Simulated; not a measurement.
Two inputs for Hg3Te2Br2

Cell: a structure deposited in the COD, ions relaxed with PBE at fixed cell.

Space group I2_13 (No. 199); a = 9.5400 Å.

```csv
site,Wyckoff,site symmetry,x,y,z
Hg,12b,2..,0.3131,0.0000,0.2500
Te,8a,.3.,0.2815,0.2815,0.2815
Br,8a,.3.,0.0180,0.0180,0.0180
```

One atom of each set is listed; the run and its k-mesh use a cell of 14 atoms with edges of 8.26, 8.26, 8.26 Å.

Reference run. All values are calculated (DFT, PBE, plane waves and PAW, scalar-relativistic, 420 eV cutoff, Γ-centred 4×4×4 k-points, Fermi–Dirac smearing 0.02 eV), not measured.

Question: The input is changed as follows: `basis.ecutwfc`: not typed → 800 eV. What happens to V_zz (10²¹ V/m²) and η?

Answer: 

```
site  V_zz reference  η reference  V_zz changed  η changed
  Hg           -40.3         0.31         -40.2       0.31
  Te          -10.74         0.00        -10.74       0.00
  Br           -9.45         0.00         -9.45       0.00
```

The largest change of V_zz is on Hg, from -40.3 to -40.2.

On the reference run: Spin–orbit coupling is left out, which by the program's warning shifts gradients at and beside heavy atoms such as Hg by some per cent, and by up to a factor of two.

Time and hardware: of two timed runs behind this (inputs of 14 atoms), the shorter needed 2.6 min of wall time and the longer 3.1 min, on one thread of Arm Neoverse V1. Launch command: `dft run input.yaml --threads 1 --pin off --max-ram 3072MiB --backend cpu --events-out ev --progress --plain --runs-dir out`. The hosts were shared with other jobs. The program was a development build.
